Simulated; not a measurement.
**Ta2Ni (I4/mcm): electronic heat capacity and spin susceptibility from the density of states**

All numbers below come from an electronic-structure code, DFT r2SCAN, scalar-relativistic, plane waves, PAW.

Plane waves to 500 eV, a k mesh through Γ of 10×10×10 on the computed 6-atom cell and Gaussian smearing (0.10 eV); no spin polarisation.

Relaxed cell: I4/mcm, a = 6.189 Å, b = 6.189 Å, c = 4.842 Å, α = 90.00°, β = 90.00°, γ = 90.00°, 6 atoms in the primitive cell. Whether it is the stable form of this composition wasn't checked.

The density of states at the Fermi level is 5.090 states/eV in the cell of 6 atoms (2 formula units; both spins, tetrahedra on a 15×15×15 mesh). Averaged over bins of 0.1 eV the density runs from 4.5 to 6.4 states/eV within 0.2 eV of the Fermi level, so the figure hangs on the exact place of that level.

What Sommerfeld coefficient and Pauli susceptibility does this give?

Per formula unit N(E_F) = 2.545 states/eV. γ = (π²/3) k_B² N(E_F) N_A = 2.357 mJ/(mol K²) per state/eV, so γ = 6.0 mJ/(mol K²), a mole of formula units. χ_P = μ_B² N(E_F) N_A = 3.23×10⁻⁵ emu/mol per state/eV gives 8.2×10⁻⁵ emu/mol. This is the bare band result: a measured γ of the same phase is as a rule larger by a factor 1 + λ from phonons and spin fluctuations, the spin part of χ is larger by the Stoner factor, and a measured χ also holds orbital and core terms. N(E_F) at one energy is sensitive to the mesh where the density of states has sharp peaks.

Spin-orbit coupling is left out, which matters for the bands of heavy elements.

A ferromagnetic start lost its moments in a first run, so spin was left out; other magnetic orders weren't tried.

Cost: 1 run of about 4.4 core-minutes, on Arm Neoverse V2 (shared hosts).